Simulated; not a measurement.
Relaxed sheet of ZrS3:

```
CELL_PARAMETERS angstrom
3.61038 0.00000 0.00000
0.00000 5.10083 0.00000
0.00000 0.00000 37.86288
ATOMIC_POSITIONS crystal
S 0.25000 0.63265 0.42206
S 0.25000 0.22357 0.42211
Zr 0.75000 0.42833 0.46352
S 0.75000 0.92834 0.48702
S 0.25000 0.42841 0.51298
Zr 0.25000 0.92842 0.53648
S 0.75000 0.13318 0.57789
S 0.75000 0.72410 0.57794
```

These are results of DFT PBE+D3(BJ), scalar-relativistic, plane waves, PAW, not measurements. Settings: cutoff 420 eV, Γ-centred mesh 8×6×1 on the computed 8-atom cell, Gaussian smearing of 0.02 eV; no spin polarisation. The sheet is isolated along c (Coulomb cut-off).

Atoms relax at each strain; stress is positive in compression. Unstrained: gap 1.08 eV, thickness 5.902 Å.

(1) How does it respond to strain along y (x held) of -2, +2, +5 %?

Results:

(1)
```csv
strain (%),ΔE (meV/cell),σxx (N/m),σyy (N/m),gap,thickness (Å)
-2,24.1,0.34,2.17,1.02 eV,5.939
+2,20.3,-0.30,-1.71,1.13 eV,5.862
+5,113.8,-0.71,-3.59,1.15 eV,5.810
```

Run times: 5 of the runs behind this (inputs of 8 atoms) took 87 s to 4.3 min of wall time each (median 3.4 min), on 2 threads of various Arm Neoverse and Intel Xeon processors. The hosts were shared, and the program was a development build.
